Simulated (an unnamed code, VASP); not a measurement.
**Two plane-wave programs on TiS**

```xyz
4
Lattice="3.3000 0.0000 0.0000 -1.6500 2.8579 0.0000 0.0000 0.0000 6.4400" Properties=species:S:1:pos:R:3 pbc="T T T"
Ti    0.0000    0.0000    0.0000
Ti    0.0000    0.0000    3.2200
S     0.0000    1.9053    1.6100
S     1.6500    0.9526    4.8300
```

Alike in both runs: task single point; functional PBE; k mesh 7 × 7 × 3; occupations fermi-dirac, width 0.02 eV; collinear spin.

|  | VASP | unnamed code |
| --- | --- | --- |
| version | VASP 6.6.1 | unnamed code |
| potentials or method | VASP PAW PBE potentials, release 64 (Ti_sv, S) | PAW, plane waves, scalar-relativistic |
| plane-wave cutoff (eV) | 520 | 420 |
| valence electrons in the cell | 36 | 36 |

```csv
,VASP,unnamed code,unnamed code less VASP
pressure (GPa),-2.6,-2.6,-0.05
largest component of the traceless stress (GPa),1.22,1.16,-0.065
net moment per atom (μB),0.00,0.00,0.000
```

The functional is the same, so the differences come from potentials, cutoffs and numerics. The unnamed code warned: «seeded_moment_not_kept».
